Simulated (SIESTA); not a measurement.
Wanted: the native input for a SIESTA 5.4.2 run.

```yaml
Task: band structure
Functional: vdW-DF-cx
Potentials_or_basis: PseudoDojo 0.4 standard (PBE files)
Basis: DZP (energy shift 0.002 Ry)
Grid_cutoff: 800 Ry
Energy_shift: 0.002 Ry
k_mesh: 6 × 6 × 4
Occupations: fermi-dirac, width 0.05 eV
Spin: collinear spin, ferromagnetic start
Starting_moments: "[2.0, 2.0, 2.0, 2.0, 0.0, 0.0, 0.0, 0.0, 0.0, 0.0, 0.0, 0.0] μB"
```

Crystal: VO2.

```xyz
12
Lattice="6.0150 -1.8465 0.0000 6.0150 1.8465 0.0000 -1.7804 0.0000 6.1682" Properties=species:S:1:pos:R:3 pbc="T T T"
V    -0.0673    0.0000    4.3177
V    10.3170    0.0000    1.8505
V     1.8563    0.0000    1.6963
V     8.3934    0.0000    4.4719
O     2.0356    0.0000    3.8675
O     8.2141    0.0000    2.3007
O     0.0729    0.0000    2.4981
O    10.1767    0.0000    3.6701
O     1.6321    0.0000    0.0555
O     8.6176    0.0000    6.1127
O     3.8243    0.0000    1.6716
O     6.4254    0.0000    4.4966
```

These files were run (other wordings do the same):

VO2.fdf

```
SystemName                      VO2
SystemLabel                     VO2
NumberOfSpecies                 2
NumberOfAtoms                   12
%block ChemicalSpeciesLabel
  1  23 V
  2   8 O
%endblock ChemicalSpeciesLabel

LatticeConstant                 1.0 Ang
%block LatticeVectors
     6.0150000000    -1.8465000000     0.0000000000
     6.0150000000     1.8465000000     0.0000000000
    -1.7803600742     0.0000000000     6.1682021697
%endblock LatticeVectors
AtomicCoordinatesFormat         Fractional
%block AtomicCoordinatesAndAtomicSpecies
     0.0980000000     0.0980000000     0.7000000000  1  V
     0.9020000000     0.9020000000     0.3000000000  1  V
     0.1950000000     0.1950000000     0.2750000000  1  V
     0.8050000000     0.8050000000     0.7250000000  1  V
     0.2620000000     0.2620000000     0.6270000000  2  O
     0.7380000000     0.7380000000     0.3730000000  2  O
     0.0660000000     0.0660000000     0.4050000000  2  O
     0.9340000000     0.9340000000     0.5950000000  2  O
     0.1370000000     0.1370000000     0.0090000000  2  O
     0.8630000000     0.8630000000     0.9910000000  2  O
     0.3580000000     0.3580000000     0.2710000000  2  O
     0.6420000000     0.6420000000     0.7290000000  2  O
%endblock AtomicCoordinatesAndAtomicSpecies

%block kgrid.MonkhorstPack
    6   0   0  0.0
    0   6   0  0.0
    0   0   4  0.0
%endblock kgrid.MonkhorstPack
XC.Functional                   VDW
XC.Authors                      BH
PAO.BasisSize                   DZP
PAO.EnergyShift                 0.002 Ry
Mesh.Cutoff                     800 Ry
Spin                            polarized
%block DM.InitSpin
    1   2.000
    2   2.000
    3   2.000
    4   2.000
    5   0.000
    6   0.000
    7   0.000
    8   0.000
    9   0.000
   10   0.000
   11   0.000
   12   0.000
%endblock DM.InitSpin
OccupationFunction              FD
ElectronicTemperature           0.05 eV
MaxSCFIterations                200
SCF.MustConverge                false
SCF.Mixer.Method                Pulay
SCF.Mixer.Weight                0.1
SCF.Mixer.History               10
SCF.DM.Tolerance                5.0e-05
SCF.H.Tolerance                 1.0e-03 eV
WriteForces                     true
Charge.Mulliken                 end
BandLinesScale                  ReciprocalLatticeVectors
%block BandLines
    1    0.000000   0.000000   0.000000  \Gamma
    8    0.500000   0.500000   1.000000  Y
   11   -0.914797  -0.914797   2.066754  F
   12    0.500000   0.500000   0.500000  L
    5    0.288785   0.711215   0.500000  I
    1   -0.288785   0.288785  -0.500000  I1
    6    0.000000   0.000000  -0.500000  Z
   13    1.914797   1.914797  -1.066754  F1
    1    0.500000   0.500000   1.000000  Y
    2    0.391662   0.608338   1.000000  X1
    1   -0.391662   0.391662   0.000000  X
    9    0.000000   0.000000   0.000000  \Gamma
    7    0.000000   0.500000   0.500000  N
    1    0.000000   0.500000   0.000000  M
    6    0.000000   0.000000   0.000000  \Gamma
%endblock BandLines
```

Potentials or basis: PseudoDojo 0.4 standard (PBE files), DZP (energy shift 0.002 Ry).

Run with:

```console
$ siesta < VO2.fdf > VO2.out 2>&1
```

Results of the run:

The pressure is 1.8 GPa, the largest force is 3.203 eV/Å and the band gap on the k mesh is none (metal or under the smearing width). The net moment is 4.00 μB per cell. The site moments are V +1.35, +0.97; O -0.05, -0.09, -0.11, -0.07 μB.

Caveat: semicore shells carry a single zeta, which can move pressures by several GPa and volumes by a few percent; the potentials were made for another functional, which shifts forces and pressure; the basis of atomic orbitals isn't converged, which shifts pressures, moduli and gaps; semilocal functionals often make such compounds metallic where correlation or magnetic order opens a gap, which also shifts bond lengths.

Wall time 25 min on 1 thread of Arm Neoverse V1, on a shared host, peak memory 2 GiB.
